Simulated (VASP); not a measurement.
Set up this calculation in VASP 6.6.1, as the native input.

- Task: relaxation of cell and atoms
- Functional: PBE
- Potentials or basis: VASP PAW PBE potentials, release 64 (In_d, Sb)
- Cutoff: 520 eV
- k mesh: 15 × 8 × 14
- Occupations: gaussian, width 0.1 eV
- Spin: no spin polarisation
- Further INCAR settings: ALGO = Normal; EDIFF = 1e-06; IBRION = 2; EDIFFG = -0.01; NSW = 90; ISIF = 3

The structure of InSb lies in POSCAR:

```
InSb
1.0
    2.9190000000      0.0000000000      0.0000000000
    0.0000000000      5.6180000000      0.0000000000
    0.0000000000      0.0000000000      3.0660000000
In Sb
1 1
Direct
    0.0000000000      0.0000000000      0.0000000000
    0.0000000000      0.5000000000      0.7500000000
```

Measurements of this composition are mostly on another form, of space group No. 216.

One way to write it, as run:

INCAR

```
SYSTEM = InSb
ALGO = Normal
EDIFF = 1E-6
EDIFFG = -0.01
ENCUT = 520
GGA = PE
IBRION = 2
ISIF = 3
ISMEAR = 0
LASPH = .TRUE.
LCHARG = .FALSE.
LREAL = .FALSE.
LWAVE = .FALSE.
NELM = 120
NSW = 90
PREC = Accurate
SIGMA = 0.1
```

KPOINTS

```
k-points
0
G
  15 8 14
  0 0 0
```

Potentials or basis: VASP PAW PBE potentials, release 64 (In_d, Sb).

Launch:

```sh
$ cat potpaw_PBE.64/In_d/POTCAR potpaw_PBE.64/Sb/POTCAR > POTCAR
$ mpirun -np 1 vasp_std > vasp.out
```

Results of the run:

| Item | Value |
| --- | --- |
| Relaxed volume | 29.39 Å³/atom |
| Relaxed cell | a = 3.050 Å, b = 6.105 Å, c = 3.156 Å, α = 90.00°, β = 90.00°, γ = 90.00° |
| Space group after relaxing (to 0.05 Å) | Pmm2 (No. 25) |
| Energy gained by relaxing | 118.8 meV/atom |
| Ionic steps | 7 |
| Pressure after relaxing | 0.0 GPa |
| Band gap on the k mesh | none (metal or under the smearing width) |

Caveat: the volume moved by over 15 % at a fixed basis, so the end points are rough; the volume moved by +17 % from the deposited cell, more than functionals usually miss.

Run time: 5 min on 1 thread of Intel(R) Xeon(R) Platinum 8488C (Sapphire Rapids) (shared host), peak memory 0.37 GiB.
